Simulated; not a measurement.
Here is an unrelaxed guess for Hf3Ge.

Space group P6/mmm (No. 191). a = 4.145 Å, b = 4.145 Å, c = 5.475 Å, α = 90.00°, β = 90.00°, γ = 120.00°
```tsv
atom	site	symmetry	x	y	z
Hf	2d	-6m2	0.3333	0.6667	0.5000
Hf	1b	6/mmm	0.0000	0.0000	0.5000
Ge	1a	6/mmm	0.0000	0.0000	0.0000
```

Theory: DFT PBE, scalar-relativistic, plane waves, PAW. Plane waves to 420 eV, a k mesh through Γ of 6×6×4 on the computed 4-atom cell and Gaussian smearing (0.10 eV); no spin polarisation.

Formation energies are uncorrected and refer to the elements' standard structures at the same level.

Question: Estimate its pressure, forces and energy as it stands.

Answer: The pressure is 55.9 GPa (the mean over three directions, positive in compression), the largest force is 0.00 eV/Å (symmetry fixes the atoms), and the energy is +2.91 eV/atom against the elements. The shortest distance is 2.39 Å.

Question: How much does it gain on relaxing, and where does it end?

Answer: Relaxing gains about 2.0 eV/atom (the start's value is from the coarse mesh, so the gain is rough) in 14 ionic steps and ends at +0.93 eV/atom on the finer mesh. The symmetry stays P6/mmm (No. 191). The volume per atom grows by 43.5 %, from 20.4 to 29.2 Å³. The shortest distance goes from 2.39 Å (Hf–Hf) to 2.60 Å (Hf–Ge). The ratio c/a of the conventional cell changes by a factor of 0.77. Conventional cell: a = 5.098 Å, c = 5.195 Å. Around Hf on a site of symmetry -6m2 lie 6 Hf at 2.94 Å; around Hf on a site of symmetry 6/mmm lie 2 Ge at 2.60 Å and 6 Hf at 2.94 Å; Ge is surrounded by 2 Hf at 2.60 Å.

The last run used a 12×12×10 mesh (in the run's order of axes) for its 4-atom cell and Gaussian smearing of 0.10 eV. Spin–orbit coupling, which can matter for Hf, is left out. The relaxation can't lower the symmetry of the start. Symmetry constrained the relaxation, so the result can be a saddle point. Another cell of Hf3Ge relaxed alike, in I4/mmm (a Materials Project cell), lies 1.18 eV/atom lower, so this cell isn't the stable form at this level.

Wall-clock times with 4 atoms in the input, where recorded: PBE single point, 8.9 s; PBE cell relaxation (3 runs), 1.7 to 7.6 min each. They ran on one thread of Intel Xeon at 2.7 GHz. Launch command: `dft run input.yaml --threads 1 --pin off --max-ram 2560MiB --backend cpu --events-out ev --progress --plain --runs-dir out`. Each time covers all that its run computed. The hosts were shared with other jobs. The program was a development build.
